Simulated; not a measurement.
Crystal: WS2 (Tungstenite).

```
W S
1.0
     3.18000    0.00000    0.00000
    -1.59000    2.75396    0.00000
     0.00000    0.00000   12.50000
W S
2 4
Direct
  0.66667 0.33333 0.75000
  0.33333 0.66667 0.25000
  0.66667 0.33333 0.37500
  0.33333 0.66667 0.87500
  0.66667 0.33333 0.12500
  0.33333 0.66667 0.62500
```

| Quantity | Value |
| --- | --- |
| Program | unnamed code |
| Task | relaxation of cell and atoms |
| Functional | revPBE |
| Potentials or basis | built-in PAW |
| Cutoff | 420 eV (not typed: the program's choice for these potentials) |
| k mesh | 10 × 10 × 3 |
| Occupations | fermi-dirac, width 0.05 eV |
| Spin | no spin polarisation |

At the start: volume 18.24 Å³/atom.

How do energy, volume and symmetry change on relaxing?

It ends after 20 steps and the volume is 26.22 Å³/atom (+43.7 %); space group P6_3/mmc (No. 194, to 0.05 Å).

Step by step:
| step | energy change (eV) | largest force (eV/Å) | volume (Å³) |
| --- | --- | --- | --- |
| 1 | 0.0000 | 0.1850 | 109.47 |
| 2 | -0.1054 | 0.1271 | 118.84 |
| 3 | -0.1699 | 0.0785 | 122.55 |
| 4 | -0.1980 | 0.1212 | 127.23 |
| 5 | -0.2024 | 0.1454 | 132.98 |
| 6 | -0.2061 | 0.0014 | 131.43 |
| 7 | -0.2234 | 0.0045 | 131.43 |
| 8 | -0.2332 | 0.0076 | 135.61 |
| 9 | -0.2393 | 0.0860 | 141.00 |
| 10 | -0.2417 | 0.0039 | 144.08 |
| 11 | -0.2414 | 0.0502 | 147.72 |
| 12 | -0.2417 | 0.0004 | 147.52 |
| 13 | -0.2418 | 0.0001 | 147.23 |
| 14 | -0.2463 | 0.0004 | 147.23 |
| 15 | -0.2468 | 0.0060 | 149.43 |
| 16 | -0.2467 | 0.0475 | 154.41 |
| 17 | -0.2469 | 0.0092 | 154.83 |
| 18 | -0.2467 | 0.0041 | 156.69 |
| 19 | -0.2466 | 0.0014 | 157.34 |
| 20 | -0.2483 | 0.0011 | 157.34 |

Final structure:
```
CELL_PARAMETERS angstrom
3.20489 0.00000 0.00000
-1.60245 2.77552 0.00000
0.00000 0.00000 17.68844
ATOMIC_POSITIONS crystal
W 0.66667 0.33333 0.75000
W 0.33333 0.66667 0.25000
S 0.66667 0.33333 0.33886
S 0.33333 0.66667 0.83886
S 0.66667 0.33333 0.16114
S 0.33333 0.66667 0.66114
```

Caveat: the volume moved by over 15 %; the plane-wave basis is chosen anew once the cell has moved, so the energies of steps on either side of that aren't comparable; this functional lacks dispersion, which binds the layers, so the pressure and a relaxed spacing across them are unreliable, and here the layers came unbound; the volume moved by +44 % from the deposited cell, more than functionals usually miss; the PAW data sets come from PBE, with cores solved anew for the run's functional, which leaves a small shift of forces and pressure.

Time and hardware: the revPBE cell relaxation behind this (6 atoms in its input) took 3.1 min of wall time on 2 threads of Intel Xeon at 2.5 GHz (Skylake/Cascade Lake), with a peak memory of 0.51 GiB. Launch command: `dft run input.yaml --threads 2 --pin off --max-ram 5632MiB --backend cpu --events-out ev --progress --plain --runs-dir out`. The host was shared, and the program was a development build.
